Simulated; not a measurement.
Crystal: KMnF3.

```
Mn K F
1.0
     4.18930    0.00000    0.00000
     0.00000    4.18930    0.00000
     0.00000    0.00000    4.18930
Mn K F
1 1 3
Cartesian
  0.0000 0.0000 0.0000
  2.0947 2.0947 2.0947
  0.0000 0.0000 2.0947
  0.0000 2.0947 0.0000
  2.0947 0.0000 0.0000
```

Base run:

```yaml
Program: an electronic-structure code
Functional: r2SCAN
Potentials_or_basis: built-in PAW
Cutoff: 500 eV
Density_cutoff: 2000 eV
k_mesh: 6 × 6 × 6
Occupations: fermi-dirac, width 0.05 eV
Spin: collinear spin, ferromagnetic start
Starting_moments: "[4.0, 0.0, 0.0, 0.0, 0.0] μB"
```

Its results: band gap on the k mesh 2.02 eV, indirect (least direct gap 3.43 eV); pressure -0.1 GPa; net moment 5.00 μB per cell; site moments Mn +4.23; K -0.00; F +0.07 μB.

Problem. The run is repeated on the same cell with these changes: functional from r2SCAN to LDA; cutoff from 500 eV to 420 eV; density cutoff from 2000 eV to 1680 eV. What comes out?

Solution. Band gap on the k mesh 0.89 eV, indirect (least direct gap 1.65 eV); pressure -4.7 GPa; net moment 5.00 μB per cell; site moments Mn +4.13; K +0.00; F +0.08 μB.

r2SCAN gives the wider gap, since meta-GGAs in the generalised Kohn-Sham scheme recover part of the derivative discontinuity.

Caveats: a cell with one magnetic atom can't hold antiferromagnetic order, which such compounds often take; the PAW data sets come from PBE, with cores solved anew for the run's functional, which leaves a small shift of forces and pressure; the magnetic or orbital state may not be the lowest (some runs).

Not every run made on this cell is shown here.

Wall-clock times with 5 atoms in the input: LDA band structure, 3.2 s; r2SCAN band structure, 5.4 s. They ran on 2 threads of AMD EPYC 9R45 (Zen 5). Launch command: `dft run input.yaml --threads 2 --pin off --max-ram 5632MiB --backend cpu --events-out ev --progress --plain --runs-dir out`. This isn't a like-for-like benchmark. The hosts were shared, so the times are rough. The program was a development build.
